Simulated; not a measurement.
Geometry optimisation: input, command and trajectory.

```yaml
crystal:
  lattice:
    - [4.3653683204, 0.0, 0.0]
    - [0.0, 4.3653683204, 0.0]
    - [0.0, 0.0, 12.2498134295]
  atoms:
    - { symbol: Hg, position: [0.5, 0.5, 0.0] }
    - { symbol: Hg, position: [0.0, 0.0, 0.5] }
    - { symbol: I, position: [0.5, 0.0, 0.1440007591] }
    - { symbol: I, position: [0.5, 0.0, 0.6440007591] }
    - { symbol: I, position: [0.0, 0.5, 0.3559992409] }
    - { symbol: I, position: [0.0, 0.5, 0.8559992409] }
basis:
  ecutwfc: 420
kpoints:
  mp_grid: { grid: [6, 6, 4] }
hamiltonian:
  xc: pbe
  dispersion: d3bj
scf:
  occupations: { method: gaussian, width: 0.02 }
output:
  forces: true
  stress: true
  eigenvalues: true
  write_density: true
  write_potential: true
  elf: true
  volumetric_format: npy
relax:
  adjacent_minimum: "off"
  f_tol: 0.01
  max_steps: 30
  cell: { stress_tol: 0.1, fix: [volume] }
```

```bash
dft run input.yaml --threads 1 --pin off --max-ram 2560MiB --backend cpu --events-out ev --progress --plain --runs-dir out
```

Theory: DFT PBE+D3(BJ), scalar-relativistic, plane waves, PAW.

The volume is held at 0.97 times that of the relaxed cell.

Of 5 frames 4 are shown, positions in Å and forces in eV/Å; the SCF threshold varies from step to step. Steps run on the plane waves of an earlier cell, with a Pulay correction in the pressure. The basis is chosen afresh for the last frame, the zero of the energies, and at times for earlier ones too; energy and pressure step there, also at an unchanged geometry.

```xyz
6
Lattice="4.3654 0.0000 0.0000 0.0000 4.3654 0.0000 0.0000 0.0000 12.2498" Properties=species:S:1:pos:R:3:forces:R:3 pbc="T T T" step=1 free_energy_over_end_meV_per_atom=1.64 pressure_GPa=0.92
Hg    2.1827    2.1827    0.0000    0.0000    0.0000    0.0000
Hg    0.0000    0.0000    6.1249    0.0000    0.0000    0.0000
I     2.1827    0.0000    1.7640    0.0000    0.0000    0.1626
I     2.1827    0.0000    7.8889    0.0000    0.0000    0.1626
I     0.0000    2.1827    4.3609    0.0000    0.0000   -0.1626
I     0.0000    2.1827   10.4858    0.0000    0.0000   -0.1626
6
Lattice="4.3738 0.0000 0.0000 0.0000 4.3738 0.0000 0.0000 0.0000 12.2025" Properties=species:S:1:pos:R:3:forces:R:3 pbc="T T T" step=2 free_energy_over_end_meV_per_atom=0.76 pressure_GPa=0.22
Hg    2.1869    2.1869    0.0000    0.0000    0.0000    0.0000
Hg    0.0000    0.0000    6.1012    0.0000    0.0000    0.0000
I     2.1869    0.0000    1.8082    0.0000    0.0000   -0.1101
I     2.1869    0.0000    7.9095    0.0000    0.0000   -0.1101
I     0.0000    2.1869    4.2930    0.0000    0.0000    0.1101
I     0.0000    2.1869   10.3942    0.0000    0.0000    0.1101
6
Lattice="4.3745 0.0000 0.0000 0.0000 4.3745 0.0000 0.0000 0.0000 12.1987" Properties=species:S:1:pos:R:3:forces:R:3 pbc="T T T" step=3 free_energy_over_end_meV_per_atom=0.01 pressure_GPa=0.48
Hg    2.1873    2.1873    0.0000    0.0000    0.0000    0.0000
Hg    0.0000    0.0000    6.0994    0.0000    0.0000    0.0000
I     2.1873    0.0000    1.7885    0.0000    0.0000   -0.0046
I     2.1873    0.0000    7.8878    0.0000    0.0000   -0.0046
I     0.0000    2.1873    4.3109    0.0000    0.0000    0.0046
I     0.0000    2.1873   10.4102    0.0000    0.0000    0.0046
6
Lattice="4.3772 0.0000 0.0000 0.0000 4.3772 0.0000 0.0000 0.0000 12.1836" Properties=species:S:1:pos:R:3:forces:R:3 pbc="T T T" step=5 free_energy_over_end_meV_per_atom=0.00 pressure_GPa=0.49
Hg    2.1886    2.1886    0.0000    0.0000    0.0000    0.0000
Hg    0.0000    0.0000    6.0918    0.0000    0.0000    0.0000
I     2.1886    0.0000    1.7861    0.0000    0.0000    0.0001
I     2.1886    0.0000    7.8779    0.0000    0.0000    0.0001
I     0.0000    2.1886    4.3057    0.0000    0.0000   -0.0001
I     0.0000    2.1886   10.3975    0.0000    0.0000   -0.0001
```

It took 2.5 min on 1 thread of Intel(R) Xeon(R) Platinum 8375C CPU @ 2.90GHz (Ice Lake), with other jobs on the host, peak memory 0.72 GiB.

Spin–orbit coupling is left out, which can shift energies with elements as heavy as these.